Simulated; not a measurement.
Ti2Te2P, 5 atoms in the cell. It takes space group R-3m (No. 166, trigonal). Conventional cell: a = 3.796 Å, b = 3.796 Å, c = 29.833 Å, α = 90.00°, β = 90.00°, γ = 120.00°. Te (site symmetry 3m) is surrounded by 3 Ti at 2.84 Å. Ti (site symmetry 3m) is surrounded by 3 P at 2.56 Å and 3 Te at 2.84 Å. P (site symmetry -3m) is surrounded by 6 Ti at 2.56 Å. The cell is a database's computed one. The cell isn't the ideal one: strained by +4 %.

| Property | Result |
| --- | --- |
| Program | unnamed code |
| Task | single point |
| Functional | PBE |
| Potentials or basis | built-in PAW |
| Cutoff | 420 eV (not typed: the program's choice for these potentials) |
| k mesh | 6 × 6 × 6 |
| Occupations | fermi-dirac, width 0.05 eV |
| Spin | no spin polarisation |

Potentials or basis: built-in PAW.

The run is started by

```sh
$ dft run input.yaml --threads 2 --pin off --max-ram 5632MiB --backend cpu --events-out ev --progress --plain --runs-dir out
```

Hardware: 2 threads of Arm Neoverse V2, on a shared host.

Problem. Estimate the wall time of this run.

Solution. Wall time 3.4 s on 2 threads of Arm Neoverse V2 (shared host), peak memory 0.47 GiB. Counts: scf iterations 6, plane waves 2427, k points 32, bands 37.
